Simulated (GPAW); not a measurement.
This GPAW 26.7.0 run on LaSe needs a look.

run.py

```python
from ase.dft.bandgap import bandgap
from ase.io import read, write
from ase.units import GPa
from gpaw import GPAW, PW, setup_paths

setup_paths.insert(0, '.')

atoms = read('LaSe.xyz')
atoms.set_initial_magnetic_moments([0.5, 0.0])

calc = GPAW(mode=PW(800),
            xc='MGGA_X_R2SCAN+MGGA_C_R2SCAN',
            kpts={'size': (4, 4, 4), 'gamma': True},
            occupations={'name': 'fermi-dirac', 'width': 0.05},
            setups={'La': 'jth:f,7.0', 'Se': 'jth'},
            nbands=-13,
            convergence={'density': 1e-05, 'energy': 1e-05},
            maxiter=3,
            txt='gpaw.txt')
atoms.calc = calc
energy = atoms.get_potential_energy()
forces = atoms.get_forces()
stress = atoms.get_stress()
calc.write('gs.gpw')
write('result.traj', atoms)
print(f'Energy: {energy:.6f} eV')
print('Forces (eV/A):')
print(forces.round(4))
print('Stress (GPa):', (stress / GPa).round(3))
print('Moments:', calc.get_magnetic_moments().round(3))
print('Fermi level:', round(calc.get_fermi_level(), 4), 'eV')
print(f'Gap: {bandgap(calc)[0]:.4f} eV, direct: {bandgap(calc, direct=True)[0]:.4f} eV')

path = atoms.cell.bandpath('GXWKGLUWLK,UX', npoints=100, eps=1e-4)
bs_calc = calc.fixed_density(kpts=path, symmetry='off', nbands=-24,
                             convergence={'bands': 'CBM+6.0', 'eigenstates': 1e-6}, txt='bands.txt')
bs = bs_calc.band_structure()
bs.write('bs.json')
print(f'Gap on the path: {bandgap(bs_calc)[0]:.4f} eV')
```

File LaSe.xyz:

```xyz
2
Lattice="0.0000000000 3.0300000000 3.0300000000 3.0300000000 0.0000000000 3.0300000000 3.0300000000 3.0300000000 0.0000000000" Properties=species:S:1:pos:R:3 pbc="T T T"
La     0.0000000000      0.0000000000      0.0000000000
Se     3.0300000000      3.0300000000      3.0300000000
```

Potentials or basis: JTH PAW 2.0, PBE, pw.

Command:

```sh
$ OMP_NUM_THREADS=1 python run.py
```

gpaw.txt:

```text
__  _  _
 | _ |_)|_||  |
 |__||  | ||/\| - 26.7.0

Input parameters:
  mode=PW(ecut=800.0),
  convergence={'density': 1e-05, 'energy': 1e-05},
  kpts=MonkhorstPack(size=(4, 4, 4), gamma=True),
  maxiter=3,
  nbands=-13,
  occupations=Occupations(name='fermi-dirac', width=0.05),
  setups={'La': 'jth:f,7.0', 'Se': 'jth'},
  xc=XC(name='MGGA_X_R2SCAN+MGGA_C_R2SCAN')

Diagonalizing LCAO Hamiltonian
Converting LCAO to pw mode

                Se

       La

Atoms  # Å, Bohr magnetons
|   | symbol |        x |        y |        z |    initial magnetic moments |
|---|--------|----------|----------|----------|-----------------------------|
| 0 |     La | 0.000000 | 0.000000 | 0.000000 | ( 0.0000,  0.0000,  0.5000) |
| 1 |     Se | 3.030000 | 3.030000 | 3.030000 | ( 0.0000,  0.0000,  0.0000) |

Unit cell  # Å
| periodic |        x |        y |        z |  lengths |    angles |
|----------|----------|----------|----------|----------|-----------|
|      yes | 0.000000 | 3.030000 | 3.030000 | 4.285067 | 60.000000 |
[... 137 lines left out ...]
    projectors
    | kind |    occ | energy [eV] | rcut [Å] |
    |------|--------|-------------|----------|
    |   4s |  2.000 |     -17.287 |    1.170 |
    |    s |        |      20.409 |    1.170 |
    |   4p |  4.000 |      -6.511 |    1.008 |
    |    p |        |      40.817 |    1.008 |

    Using partial waves for Se as LCAO basis

Reference energy: -297236.742095  # eV

eigensolver:
  PPCG
  Converge bands: occupied
  niter=2

density mixing:
  MSR1-Mixer
  Pratt-step length: 0.05
  Maximum mixing coefficient: 0.75
  Old densities: 10
  SVD Regularization: 0.005
  Good broyden scale: 1.0
  Trust region scale: 1.0
  Backstep threshold: 4.0
  History deletion threshold: 6.0
  Fourier metric: weight=20.0, sigma=0.015

occupation numbers:
  Fermi-Dirac:
    width: 0.0500  # eV

poisson solver:
  ecut: 6400.0  # eV

xc functional:
  name: MGGA_X_R2SCAN+MGGA_C_R2SCAN with 2 nearest neighbor stencil

convergence criteria:
- Maximum integral of absolute [dens]ity change: 1e-05 electrons / valence electron
- Maximum [total energy] change in last 3 cyles: 1e-05 eV / valence electron
- Maximum integral of absolute [eigenst]ate change: 4e-08 eV^2 / valence electron
maximum number of iterations: 3

SCF iterations
|iter     | |      energy | eigst |  dens |  magmom |
|---------|-|-------------|-------|-------|---------|
|iter:   1| |  -48.767926 | -0.29 |       |  +0.4600|
|iter:   2| |  -42.736707 | -1.55 | -0.43 |  +0.4648|
|iter:   3| |  -36.883395 | -0.65 | -0.47 |  +0.8403|
```

On the terminal:

```text
Traceback (most recent call last):
  File "run.py", line 21, in <module>
  File "ase/atoms.py", line 1971, in get_potential_energy
  File "new/ase_interface.py", line 292, in get_potential_energy
  File "new/ase_interface.py", line 215, in calculate_property
  File "new/ase_interface.py", line 177, in iconverge
  File "new/calculation.py", line 252, in iconverge
  File "new/scf.py", line 130, in iterate
gpaw.KohnShamConvergenceError
```

Q: How did it end, and where is the flaw?

A: No converged result was reached. The input holds a flaw that was put in on purpose: too few SCF iterations allowed.

Timing: the GPAW run behind this (2 atoms in its input, 3 SCF iterations) lasted 9.1 s of wall time on one thread of AMD EPYC 9R45 (Zen 5). The host was shared with other jobs, which can slow a run.
